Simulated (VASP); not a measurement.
Crystal: YBRh3.

```
Rh Y B
1.0
     4.16410    0.00000    0.00000
     0.00000    4.16410    0.00000
     0.00000    0.00000    4.16410
Rh Y B
3 1 1
Direct
  0.50000 0.50000 0.00000
  0.50000 0.00000 0.50000
  0.00000 0.50000 0.50000
  0.00000 0.00000 0.00000
  0.50000 0.50000 0.50000
```

- Program: VASP 6.6.1
- Task: single point
- Functional: PBE
- Potentials or basis: VASP PAW PBE potentials, release 64 (Rh_pv, Y_sv, B)
- Cutoff: 520 eV
- k mesh: 7 × 7 × 7
- Occupations: fermi-dirac, width 0.05 eV
- Spin: no spin polarisation

On this cell: pressure 5.0 GPa; largest force zero by symmetry; band gap on the k mesh none (metal or under the smearing width).

The same run follows on a disturbed copy (atoms moved at random, drawn with an rms of 0.05 Å):

```
Rh Y B
1.0
     4.16410    0.00000    0.00000
     0.00000    4.16410    0.00000
     0.00000    0.00000    4.16410
Rh Y B
3 1 1
Direct
  0.50248 0.49957 0.00442
  0.50538 0.01338 0.50148
  0.99705 0.49311 0.48947
  0.99651 0.99089 0.99505
  0.49174 0.48548 0.48833
```

Question: What changes?

Answer: The energy (extrapolated to zero smearing) moves by +27.9 meV/atom; pressure 6.2 GPa; largest force 1.893 eV/Å; band gap on the k mesh none (metal or under the smearing width).

Forces in eV/Å, atoms in the order of the input:
```
Rh  -0.091  0.066 -1.026
Rh  -0.187 -1.883 -0.062
Rh  -0.082  0.287  0.339
Y    0.213  0.195  0.024
B    0.147  1.335  0.726
```

Stress tensor (GPa, compression positive):
```
 5.72 -0.04  0.01
-0.04  7.00 -0.41
 0.01 -0.41  5.91
```

Timing: of two timed runs behind this (PBE single point; inputs of 5 atoms), the shorter took 41 s of wall time and the longer 6.5 min, on one MPI rank of Intel Xeon Platinum 8559C (Emerald Rapids). Launch command: `mpirun -np 1 vasp_std > vasp.out`. The hosts were shared with other jobs.
